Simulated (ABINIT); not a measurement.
Crystal: MnSe.

```xyz
2
Lattice="0.0000 2.6289 2.6289 2.6289 0.0000 2.6289 2.6289 2.6289 0.0000" Properties=species:S:1:pos:R:3 pbc="T T T"
Se    2.6289    2.6289    2.6289
Mn    0.0000    0.0000    0.0000
```

The cell is a database's computed one.

The cell isn't the ideal one: cell relaxed at zero pressure by an earlier run.

Base run:

* Program: ABINIT 10.8.3 (patched build)
* Functional: PBEsol
* Potentials or basis: PseudoDojo NC SR PBEsol v0.4.1 standard
* Cutoff: 1306 eV
* k mesh: 6 × 6 × 6, with 4 shifts
* Occupations: fermi-dirac, width 0.05 eV
* Spin: collinear spin, ferromagnetic start
* Starting moments: [0.0, 4.0] μB

Its results: pressure -0.7 GPa; net moment 4.36 μB per cell; site moments Se +0.06; Mn +3.80 μB.

Q: The run is repeated on the same cell with these changes: k mesh from 6 × 6 × 6, with 4 shifts to 6 × 6 × 6. What comes out?

A: Pressure 0.0 GPa; net moment 4.45 μB per cell; site moments Se +0.06; Mn +3.86 μB.

Caveats: a cell with one magnetic atom can't hold antiferromagnetic order, which such compounds often take.

Of two timed runs behind this (inputs of 2 atoms), the shorter needed 3.1 min of wall time and the longer 14 min, on one thread of AMD EPYC 7R43 (Zen 3). Among them: PBEsol single point, 3.1 min. The hosts were shared with other jobs, which can slow a run.
